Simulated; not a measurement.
Wanted: the native input for a run.

* Task: single point
* Functional: PBE
* Potentials or basis: built-in PAW
* Cutoff: 420 eV (not typed: the program's choice for these potentials)
* k mesh: 8 × 8 × 8
* Occupations: fermi-dirac, width 0.05 eV
* Spin: no spin polarisation

YSe:

```xyz
2
Lattice="0.0000 2.8515 2.8515 2.8515 0.0000 2.8515 2.8515 2.8515 0.0000" Properties=species:S:1:pos:R:3 pbc="T T T"
Y     2.8639    2.8707    2.8731
Se    0.0629    0.0015    0.0346
```

The cell isn't the ideal one: atoms moved at random, drawn with an rms of 0.05 Å.

One way to write it, as run:

input.yaml

```yaml
crystal:
  lattice:
    - [0.0, 2.8515, 2.8515]
    - [2.8515, 0.0, 2.8515]
    - [2.8515, 2.8515, 0.0]
  atoms:
    - { symbol: "Y", position: [0.504993, 0.50259, 0.501756] }
    - { symbol: Se, position: [-0.004695, 0.016836, 0.005212] }
hamiltonian:
  xc: pbe
  pseudopotentials: { kind: paw }
kpoints:
  mp_grid: { grid: [8, 8, 8] }
scf:
  occupations: { method: fermi_dirac, width: 0.05 }
output:
  forces: true
  stress: true
  eigenvalues: true
  write_density: true
  write_potential: true
  elf: true
  volumetric_format: npy
```

Potentials or basis: built-in PAW.

The run is started by

```console
$ dft run input.yaml --threads 1 --pin off --max-ram 2560MiB --backend cpu --events-out ev --progress --plain --runs-dir out
```

Results of the run:

```yaml
Pressure: 3.2 GPa
Largest_force: 0.388 eV/Å
Band_gap_on_the_k_mesh: none (metal or under the smearing width)
```

Run time: 27 s on 1 thread of Arm Neoverse V1 (shared host), peak memory 0.48 GiB.
